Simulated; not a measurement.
All cells below were computed with PBE (plane-wave PAW, no spin polarisation, atoms fixed as given).

Task: Rank them by band gap on the k mesh, smallest first (a metal counts as zero).
A.
SbTeI (420 eV, 3×3×5 mesh on the cell that ran, as a rule the primitive one, fermi-dirac 0.1 eV)
```cif
data_structure
_symmetry_space_group_name_H-M 'P 1'
_symmetry_Int_Tables_number 1
_cell_length_a 7.4989
_cell_length_b 7.0886
_cell_length_c 4.1883
_cell_angle_alpha 72.862
_cell_angle_beta 106.180
_cell_angle_gamma 86.722
_cell_volume 201.96
loop_
_atom_site_label
_atom_site_type_symbol
_atom_site_fract_x
_atom_site_fract_y
_atom_site_fract_z
_atom_site_occupancy
Sb1 Sb 0.75337 0.51507 0.61913 1
Sb2 Sb 0.24663 0.48493 0.38087 1
Te1 Te 0.09445 0.25352 0.92048 1
Te2 Te 0.90555 0.74648 0.07952 1
I1 I 0.63647 0.20036 0.21804 1
I2 I 0.36353 0.79964 0.78196 1
```
B.
LuSnAu (420 eV, 9×9×5 mesh on the cell that ran, as a rule the primitive one, fermi-dirac 0.1 eV)
```cif
data_structure
_symmetry_space_group_name_H-M 'P6_3mc'
_symmetry_Int_Tables_number 186
_cell_length_a 4.5490
_cell_length_b 4.5490
_cell_length_c 7.3925
_cell_angle_alpha 90.000
_cell_angle_beta 90.000
_cell_angle_gamma 120.000
_cell_volume 132.48
loop_
_atom_site_label
_atom_site_type_symbol
_atom_site_symmetry_multiplicity
_atom_site_Wyckoff_symbol
_atom_site_fract_x
_atom_site_fract_y
_atom_site_fract_z
_atom_site_occupancy
Sn1 Sn 2 b 0.33333 0.66667 0.28860 1
Lu1 Lu 2 a 0.00000 0.00000 0.99410 1
Au1 Au 2 b 0.33333 0.66667 0.70000 1
```
C.
BaHI (420 eV, 5×5×4 mesh on the cell that ran, as a rule the primitive one, fermi-dirac 0.1 eV)
```cif
data_structure
_symmetry_space_group_name_H-M 'P4/nmm:1'
_symmetry_Int_Tables_number 129
_cell_length_a 4.8386
_cell_length_b 4.8386
_cell_length_c 7.8843
_cell_angle_alpha 90.000
_cell_angle_beta 90.000
_cell_angle_gamma 90.000
_cell_volume 184.59
loop_
_atom_site_label
_atom_site_type_symbol
_atom_site_symmetry_multiplicity
_atom_site_Wyckoff_symbol
_atom_site_fract_x
_atom_site_fract_y
_atom_site_fract_z
_atom_site_occupancy
Ba1 Ba 2 c 0.00000 0.50000 0.19000 1
H1 H 2 a 0.00000 0.00000 0.00000 1
I1 I 2 c 0.00000 0.50000 0.68000 1
```

Result: B (metal), A (1.16 eV), C (2.39 eV).

Origins: LuSnAu, a known structure type with other elements, at an estimated volume; SbTeI, a database entry at a rescaled volume; BaHI, a database entry at a rescaled volume. Caveats for one or more cells: an odd or shifted mesh can miss the band edges, so this level's true gap may be smaller; no spin-orbit coupling, which can shift this gap by tenths of an eV.

Timing: 3 timed runs behind this (inputs of 6 atoms) took 35 to 83 s of wall time each, on one thread (processor not recorded). The program was a development build.
